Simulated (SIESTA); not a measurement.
# NiPt under changes of volume

One of the cells (13.139 Å³/atom); the others are scaled copies at fixed shape and fractional positions:

```xyz
2
Lattice="2.7099 0.0000 0.0000 0.0000 2.7099 0.0000 0.0000 0.0000 3.5783" Properties=species:S:1:pos:R:3 pbc="T T T"
Pt    0.0000    0.0000    0.0000
Ni    1.3550    1.3550    1.7892
```

The cell comes from a database or a generator and needn't be the stable form of this composition.

- Program: SIESTA 5.4.2
- Functional: PBEsol
- Potentials or basis: PseudoDojo 0.4 standard (PBEsol files)
- Basis: DZP (energy shift 0.003 Ry; two zetas on semicore shells)
- Grid cutoff: 800 Ry
- Energy shift: 0.003 Ry
- k mesh: 8 × 8 × 6
- Occupations: fermi-dirac, width 0.05 eV
- Spin: collinear spin, ferromagnetic start
- Starting moments: [0.0, 1.0] μB

| volume (Å³/atom) | energy over the lowest point (meV/atom) | pressure (GPa) | moment (μB per cell) |
| --- | --- | --- | --- |
| 12.351 | 22.52 | 13.0 | 1.10 |
| 12.614 | 6.24 | 6.9 | 1.13 |
| 12.876 | 0.00 | 0.8 | 1.16 |
| 13.139 | 3.33 | -4.5 | 1.18 |
| 13.402 | 14.34 | -8.7 | 1.20 |
| 13.665 | 31.89 | -12.5 | 1.23 |
| 13.928 | ? | ? | ? |

Question: What does the run at 13.928 Å³/atom give?

Answer: Energy over the lowest point 55.45 meV/atom; pressure -16.0 GPa; moment 1.25 μB per cell.

Worked out: A Birch-Murnaghan fit of order 3 (a polynomial in V^(-2/3)) to the other rows has its minimum at 12.91 Å³/atom with B0 = V·E''(V) = 266 GPa and B' = 6.4 at fixed shape and positions, which overstates the stiffness. It gives 55.31 meV/atom at 13.928 Å³/atom, against the run's 55.45, and -dE/dV = -15.8 GPa, against -16.0. A straight line through the other rows of the moment, of slope 0.0957 μB per Å³/atom, extrapolates to 1.25 μB, against the run's 1.25.

Energies are extrapolated to zero smearing.

Caveats: short orbitals over semicore shells can move pressures by several GPa; the basis of atomic orbitals isn't converged, which shifts pressures, moduli and gaps.

Cost: 7 timed runs behind this (PBEsol single point; inputs of 2 atoms) took 85 to 94 s of wall time each (median 89 s), on one thread of Arm Neoverse V2. Launch command of the longest: `siesta NiPt.fdf > NiPt.out 2>&1`. The hosts were shared, so the times are rough.
